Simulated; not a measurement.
# LaNiC2 (Amm2): further runs

The runs below take LaNiC2 through phonons, elastic constants, with PBE.

Program: an electronic-structure code. These are calculated values, not measurements. Logs are shortened: lines on timing, memory, paths and dates and some standing lists are left out, and cuts for length are marked.

**1. The structure**

Symmetry: Amm2, No. 38, orthorhombic system. The conventional cell has a = 3.997 Å, b = 4.539 Å, c = 6.119 Å, α = 90.00°, β = 90.00°, γ = 90.00°. Around La (site symmetry mm2) lie 8 C at 2.80 to 2.83 Å and 6 Ni at 3.10 to 3.11 Å. Around Ni (site symmetry mm2) lie 4 C at 1.97 to 2.02 Å. C (site symmetry m) is surrounded by 1 C at 1.36 Å.

The cell is a database's computed one.

**2. Phonons, PBE, collinear spin, ferromagnetic start**

File input.yaml:

```yaml
crystal:
  lattice:
    - [3.99680262, 0.0, 0.0]
    - [0.0, 2.26940313, 3.0597332]
    - [0.0, -2.26940313, 3.0597332]
  atoms:
    - { symbol: La, position: [0.0, 0.00053969, 0.00053969] }
    - { symbol: Ni, position: [0.5, 0.61157844, 0.61157844], spin: 1.0 }
    - { symbol: C, position: [0.5, 0.15180245, 0.45107842] }
    - { symbol: C, position: [0.5, 0.45107842, 0.15180245] }
hamiltonian:
  xc: pbe
  pseudopotentials: { kind: paw }
magnetization:
  spin_polarized: true
kpoints:
  mp_grid: { grid: [5, 5, 5] }
scf:
  occupations: { method: fermi_dirac, width: 0.05 }
phonons:
  method: dfpt
```

Potentials or basis: built-in PAW.

Run with:

```
dft run input.yaml --threads 2 --pin off --max-ram 5632MiB --backend cpu --events-out ev --progress --plain --runs-dir out
```

Output:

```text
Warning: RAYON_NUM_THREADS=2 ignored (pool sized by the plan → 2); use --threads N
zone centre: on kpoints.mp_grid the ground state, and the responses unless they are solved on pairs of k-points, stand on 39 of the mesh's 125 k-points, reduced under 2 symmetry operations, with k and −k counted as one. Each operation leaves every solved displacement unchanged or reverses it
Engine: dft, x86_64-unknown-linux-gnu
Pseudopotentials: kind: paw
Pseudopotential: La, paw, valence charge 11, recommended cutoff 420 eV (normal), La.paw
Pseudopotential: Ni, paw, valence charge 18, recommended cutoff 420 eV (normal), Ni.paw
Pseudopotential: C, paw, valence charge 4, recommended cutoff 420 eV (normal), C.paw
Functional definition: PBE
  parameter kappa = 0.804
  parameter beta = 0.06672455060314922
  exchange = pbe_x(kappa = kappa, mu = beta*pi^2/3)
  correlation = pbe_c(beta = beta)
Crystal: 4 atoms, lattice volume = 55.506 Å³
Basis set: ecut = 420 eV, 1109 PW (Γ), exchange–correlation on 54×54×54 points (8 copies of the dense FFT grid, shifted against one another)
Bands: 23, of which v1, the nominal top of the filled ones, is band 19 counted from 1 (18 counted from 0)
Symmetry: 4 space group operations
Space group: Amm2 (ITA 38), of the structure as read, at distance tolerance 3.8e-5 Å
Magnetic group: BNS 38.187 (UNI 285), of the structure as read, at distance tolerance 3.8e-5 Å
k-points: 27 of 125 (time reversal used)
Non-local potential: La, projectors of the file, l = 0: 3, l = 1: 2, l = 2: 2, l = 3: 3
Non-local potential: Ni, projectors of the file, l = 0: 3, l = 1: 2, l = 2: 3, l = 3: 1
Non-local potential: C, projectors of the file, l = 0: 2, l = 1: 2, l = 2: 1
PAW form: soft (Blöchl's): semilocal exchange-correlation on the pseudo side does not see the compensation charge
PAW one-centre angular grid: La, 590 points (default); XC on 64 Gauss nodes
PAW one-centre angular grid: Ni, 590 points (default); XC on 64 Gauss nodes
PAW one-centre angular grid: C, 110 points (default); XC on 64 Gauss nodes
Initial density: superposition of atomic densities (chi_scale 0.1, normalization cell, long waves kept (reshape's long-wave potential 0.00 eV rms))
Starting moments: Σ|m| = 1 μB on 1 of 4 sites
Initial wavefunctions: pseudopotential atomic-orbital guess
Functional: x = pbe(κ = 0.804, μ = 0.2195149727645171), c = pbe(β = 0.06672455060314922)
SCF 1 converged in 14 iterations: F = -12592.718328 eV  dr2 = 3.31e-9
k-points: 39 of 125 (irreducible under 2 space group operations, time reversal used)
Initial density: read from a saved state, or passed on in memory by an earlier SCF of this step, an earlier step, the calling program or the single point that the run made first
Stability of the state it starts from, as read at its close in the collinear treatment: not read negative (Ritz values of 1 − χ₀K, real part plus size of imaginary part, from 0.74 to 0.89, by its mixing steps under the symmetry group of the SCF that read it); its run was given moments
iter 1 solved again at ethr=1.65e-7 eV; its pass at ethr=3.10e-3 eV (dr2=6.11e-5 eV) is discarded
SCF iter   1: F=—  HF=-12592.718327 eV  |F-HF|=—  |Δ(HF+E_count)|=         —  Δρ=1.42e-6 (↑1.42e-6 ↓1.42e-6)  dr2=3.95e-9  dr2_m=0.00e0  M=0.000 μB ∫|m|=0.000 μB  β_m=0.30  ethr=1.65e-7  ⟨swp⟩=3.9  Hψ=6393  notcnv=0
eigensolver tolerance schedule: the retry pair's looser diagonalisation over-reported the residual by 15456.07 of it (diagonalisation noise at 4.66 of the residual, at the tolerance the schedule requests for it); recorded, not acted on — ethr = c·dr2/N_el stays at c = 1.0e-1
preconditioner: auto → Kerker (q_TF=auto, 2.550 Å⁻¹)  [metal: Δε(μ)=0.020 eV  Ē_g=8.996 eV  σ=0.050 eV  W_gap=0.10  n_scr=16 (ndim 8)  ℏωp=25.9 eV  f_vac=0.000  D(μ)=2.76/eV (n_scr^D=22)]
spin=Collinear: Kerker preconditioning applied to the charge; magnetization (m = ρ↑ − ρ↓) channel mixes plain (no charge-response kernel on spin).
SCF iter   2: F=—  HF=-12592.718328 eV  |F-HF|=—  |Δ(HF+E_count)|=   1.31e-6  Δρ=1.47e-6 (↑1.47e-6 ↓1.47e-6)  dr2=3.20e-9  dr2_m=0.00e0  M=0.000 μB ∫|m|=0.000 μB  β_m=0.23  ethr=1.07e-11  ⟨swp⟩=3.7  Hψ=2493  notcnv=0
SCF iter   3: F=—  HF=-12592.718328 eV  |F-HF|=—  |Δ(HF+E_count)|=  2.36e-10  Δρ=3.45e-7 (↑3.45e-7 ↓3.45e-7)  dr2=3.46e-10  dr2_m=0.00e0  M=0.000 μB ∫|m|=0.000 μB  β_m=0.57  ethr=8.64e-12  ⟨swp⟩=2.0  Hψ=1025  notcnv=0
SCF iter   4: F=—  HF=-12592.718328 eV  |F-HF|=—  |Δ(HF+E_count)|=  6.91e-11  Δρ=2.44e-7 (↑2.44e-7 ↓2.44e-7)  dr2=1.63e-10  dr2_m=0.00e0  M=0.000 μB ∫|m|=0.000 μB  β_m=0.71  ethr=1.00e-12  ⟨swp⟩=2.5  Hψ=1318  notcnv=0
SCF iter   5: F=—  HF=-12592.718328 eV  |F-HF|=—  |Δ(HF+E_count)|=  4.00e-11  Δρ=1.71e-7 (↑1.71e-7 ↓1.71e-7)  dr2=5.17e-11  dr2_m=0.00e0  M=0.000 μB ∫|m|=0.000 μB  β_m=0.86  ethr=1.00e-12  ⟨swp⟩=2.3  Hψ=1384  notcnv=0
SCF iter   6: F=—  HF=-12592.718328 eV  |F-HF|=—  |Δ(HF+E_count)|=  3.64e-12  Δρ=1.67e-7 (↑1.67e-7 ↓1.67e-7)  dr2=4.33e-11  dr2_m=0.00e0  M=0.000 μB ∫|m|=0.000 μB  β_m=0.93  ethr=1.00e-12  ⟨swp⟩=1.0  Hψ=897  notcnv=0
SCF iter   7: F=-12592.718328 eV  HF=-12592.718328 eV  |F-HF|=3.64e-12  |Δ(HF+E_count)|=  7.28e-12  Δρ=4.89e-8 (↑4.89e-8 ↓4.89e-8)  dr2=5.06e-12  dr2_m=0.00e0  M=0.000 μB ∫|m|=0.000 μB  ethr=1.00e-12  ⟨swp⟩=4.2  Hψ=4130  notcnv=0
SCF 2 converged in 7 iterations: F = -12592.718328 eV  dr2 = 5.06e-12
DFPT response loops at Γ: preconditioner auto → Kerker (q_TF=auto, 2.550 Å⁻¹) (partly filled bands, converged f_vac=0.000); β = 1.00, the filter's whole step (`scf.mixing.beta` (0.30) is not read by the response loops under this deck's `scf.mixing.preconditioner`; to damp them name `kerker` or `kerker_dos`, under which they read `scf.mixing.beta`, and type it under 1.00, their step now; both keys bind the ground state too); Broyden in place of MSR1
SCF converged after 7 iterations
Magnetization: 0.0000 μB (18.5000 up, 18.5000 down)
Absolute magnetization: 0.0000 μB (∫|ρ↑−ρ↓|)
Spin contamination: 0.0000 ħ² per cell (⟨S²⟩ above its minimum at these occupations)
Per-site moments (μB) at R_I (Å): [(0.0, 1.1554026693572625), (0.0, 0.8123968862961206), (0.0, 0.5603217040177236), (0.0, 0.5603217040177236)]
Free energy (F): -12592.718328 eV
Harris-Foulkes:  -12592.718328 eV  (|F-HF|=3.64e-12)
Internal energy: -12592.697273 eV  (E = F + TS)
E sigma→0 (E₀):  -12592.707800 eV
Entropy (-TS):   -0.021056 eV (-5.264 meV/atom)
Fermi energy:    13.802389 eV
--- Per-component energies (eV) ---
  E_band       = -346.531094
  E_kinetic    = 652.796466
  E_local      = -5275.581549  (includes V_loc(G=0)·N_el)
  E_nonlocal   = 783.069510
  E_hartree    = 2234.565684
  E_xc         = -321.426618
  E_vxc        = -377.594453  (∫ρ·V_xc dr)
  E_paw        = -7242.396975  (= ΣΔE_a)
  E_vpaw       = -598.352954  (= ΣTr[D̂ρ^β])
  E_aug_tail   = 0.000489  (compensation charges beyond the density's cutoff)
  E_ewald      = -3423.724282
  E_smearing   = -0.021056  (= −TS)
  E_closure    = -0.000000  (closes the sum)
  Σ components = -12592.718328   (vs F -12592.718328, Δ=0.00e0)
--- Band table (eV; the first three rows and the last of 78) ---
  k-point 0 ↑: bands = ["-90.0580", "-50.5818", "-50.5539", "-50.2266", "-18.7015", "-2.4576", "-2.3360", "-2.2414", "-1.4225", "5.9044", "7.5844", "8.8174", "9.9235", "10.5662", "11.2041", "11.5435", "12.1053", "12.7938", "14.1271", "14.2843", "14.6772", "15.7753", "16.1605"]
  k-point 1 ↑: bands = ["-90.0580", "-50.5819", "-50.5539", "-50.2266", "-18.6769", "-2.8597", "-2.4100", "-2.2116", "-1.0500", "5.6003", "7.7487", "9.2069", "9.4916", "10.8404", "11.2741", "11.4366", "11.5520", "12.5108", "14.1001", "14.7242", "14.8987", "15.9142", "16.1338"]
  k-point 2 ↑: bands = ["-90.0579", "-50.5820", "-50.5541", "-50.2265", "-18.6368", "-3.4138", "-2.3306", "-2.1946", "-0.6753", "5.1804", "8.1553", "8.8911", "9.4485", "10.5606", "11.2292", "11.2726", "11.7315", "12.4505", "13.9618", "14.5369", "15.7563", "15.9010", "16.1973"]
  k-point 38 ↓: bands = ["-90.0579", "-50.5820", "-50.5542", "-50.2267", "-18.5794", "-3.1537", "-2.8378", "-2.3797", "-0.9182", "5.3398", "8.1965", "8.8176", "9.1175", "10.8909", "11.1263", "11.6483", "11.8977", "12.1295", "13.7097", "15.4682", "15.6827", "16.0094", "16.0312"]
--- Phonons (Γ-DFPT): 9 representative perturbations + reference, on 39 of 125 k-points (Σ response iterations 31) ---
  k mesh reduced under 2 symmetry operations, with k and −k counted as one. Each operation leaves every solved displacement unchanged or reverses it
  ASR residual: 5.338e-4 → 0.000e0 eV/Å²; symmetrization residual: 2.110e-5 eV/Å²
  ASR residual per site (eV/Å²): 8.81e-5 5.34e-4 7.67e-5 7.67e-5
  Γ frequencies (cm⁻¹): 0.00 0.00 0.00 148.48 164.39 164.43 291.58 317.87 446.87 485.57 549.47 1375.20
  non-analytic LO–TO correction: not included (Born effective charges unavailable; polar crystals: no LO–TO splitting at Γ)
```

Run time: 25 s. Hardware: 2 threads of AMD EPYC 9R45 (Zen 5), shared host; peak memory 0.74 GiB.

What came out:

| Quantity | Value |
| --- | --- |
| Free energy | -12592.7183 eV |
| Band gap on the k mesh | none (metal or under the smearing width) |
| Net moment | 0.00 μB per cell |
| Absolute moment | 0.00 μB per cell |
| Highest phonon frequency at Γ | 1375 cm⁻¹ |

Levels at points of the mesh, in eV from the Fermi level:
Spin up:
```
           k point  band 15  band 16  band 17  band 18  band 19  band 20  band 21  band 22
(0.00, 0.00, 0.00)    -2.60    -2.26    -1.70    -1.01     0.32     0.48     0.87     1.97
```
Spin down:
| k point | band 14 | band 15 | band 16 | band 17 | band 18 | band 19 | band 20 | band 21 | band 22 | band 23 |
| --- | --- | --- | --- | --- | --- | --- | --- | --- | --- | --- |
| (0.00, 0.00, 0.00) | -3.24 | -2.60 | -2.26 | -1.70 | -1.01 | 0.32 | 0.48 | 0.87 | 1.97 | 2.36 |

Phonon frequencies in cm⁻¹ (negative: imaginary):
```csv
q point,frequencies
"(0.000, 0.000, 0.000)",0 0 0 148 164 164 292 318 447 486 549 1375
```

Spin-orbit coupling is left out, which matters for the levels of La.

**3. Elastic constants, PBE, collinear spin, ferromagnetic start**

input.yaml, as its differences from that of step 2:

```diff
@@ -19,3 +19,7 @@
   occupations: { method: fermi_dirac, width: 0.05 }
-phonons:
-  method: dfpt
+output:
+  forces: true
+  stress: true
+elastic:
+  mode: relaxed_ion
+  stencil: two_point
```

Potentials or basis: built-in PAW.

Run with:

```
dft run input.yaml --threads 2 --pin off --max-ram 5632MiB --backend cpu --events-out ev --progress --plain --runs-dir out
```

Wall time 58 s (2 threads of AMD EPYC 9R45 (Zen 5), shared host); peak memory 0.54 GiB.

The run converged. Its results:

```
Free energy            : -12592.7192 eV
Pressure               : 1.7 GPa
Band gap on the k mesh : none (metal or under the smearing width)
Net moment             : 0.00 μB per cell
Absolute moment        : 0.00 μB per cell
Voigt bulk modulus     : 143 GPa
```

Stress tensor (GPa, compression positive):
```
1.12 0.00 0.00
0.00 2.17 0.00
0.00 0.00 1.84
```

Levels at points of the mesh, in eV from the Fermi level:
Spin up:
```csv
k point,band 14,band 15,band 16,band 17,band 18,band 19,band 20,band 21,band 22,band 23
"(0.00, 0.00, 0.00)",-3.24,-2.60,-2.27,-1.71,-0.99,0.33,0.49,0.88,1.97,2.37
```
Spin down:
| k point | band 15 | band 16 | band 17 | band 18 | band 19 | band 20 | band 21 | band 22 |
| --- | --- | --- | --- | --- | --- | --- | --- | --- |
| (0.00, 0.00, 0.00) | -2.60 | -2.27 | -1.71 | -0.99 | 0.33 | 0.49 | 0.88 | 1.97 |

Elastic tensor in Voigt notation (GPa, in the Cartesian axes of the cell as first typed):
```
185  75  89   0   0   0
 76 302 119   0   0   0
 89 118 234   0   0   0
  0   0   0 106   0   0
  0   0   0   0  78   0
  0   0   0   0   0  60
```

Caveat: elastic constants of metals need much finer meshes, so these are rough.
